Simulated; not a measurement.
The system is EuGa4.

```
Eu Ga
1.0
    -2.21000    2.21000    5.36000
     2.21000   -2.21000    5.36000
     2.21000    2.21000   -5.36000
Eu Ga
1 4
Direct
  0.00000 0.00000 0.00000
  0.62000 0.62000 0.00000
  0.38000 0.38000 0.00000
  0.25000 0.75000 0.50000
  0.75000 0.25000 0.50000
```

* Program: an electronic-structure code
* Task: single point
* Functional: PBEsol
* Potentials or basis: built-in PAW
* Cutoff: 420 eV (not typed: the program's choice for these potentials)
* k mesh: 9 × 9 × 9
* Occupations: fermi-dirac, width 0.05 eV
* Spin: collinear spin, ferromagnetic start
* Starting moments: [7.0, 0.0, 0.0, 0.0, 0.0] μB

On this cell: pressure -3.5 GPa; largest force 0.370 eV/Å; net moment 6.87 μB per cell; site moments Eu +6.80; Ga -0.02 μB; band gap on the k mesh none (metal or under the smearing width).

The same run follows on a disturbed copy (atoms moved at random, drawn with an rms of 0.05 Å):

```
Eu Ga
1.0
    -2.21000    2.21000    5.36000
     2.21000   -2.21000    5.36000
     2.21000    2.21000   -5.36000
Eu Ga
1 4
Direct
  0.00350 0.98555 0.99366
  0.62980 0.62218 0.01651
  0.38536 0.38846 0.01010
  0.24865 0.74845 0.49865
  0.76163 0.24112 0.49688
```

Q: What changes?

A: The energy (extrapolated to zero smearing) moves by +2.7 meV/atom; pressure -3.5 GPa; largest force 0.360 eV/Å; net moment 6.89 μB per cell; site moments Eu +6.79; Ga -0.01 μB; band gap on the k mesh none (metal or under the smearing width).

Forces in eV/Å, atoms in the order of the input:
```
Eu   0.137  0.008  0.066
Ga  -0.270 -0.209 -0.114
Ga  -0.138  0.104  0.185
Ga   0.049  0.225  0.003
Ga   0.222 -0.129 -0.140
```

Stress tensor (GPa, compression positive):
```
-3.29  0.00  0.23
 0.00 -2.80  0.32
 0.23  0.32 -4.27
```

Caveats: spin-orbit coupling is left out, which moves the levels of the heavy elements; without U or exact exchange the f levels are misplaced, which can close gaps and shift moments and volumes; the PAW data sets come from PBE, with cores solved anew for the run's functional, which leaves a small shift of forces and pressure.

Cost: of two timed runs behind this (PBEsol single point; inputs of 5 atoms), the shorter needed 36 s of wall time and the longer 4 min, on 2 threads of Intel Xeon Platinum 8375C (Ice Lake). Launch command: `dft run input.yaml --threads 2 --pin off --max-ram 5632MiB --backend cpu --events-out ev --progress --plain --runs-dir out`. The hosts were shared, so the times are rough. The program was a development build.
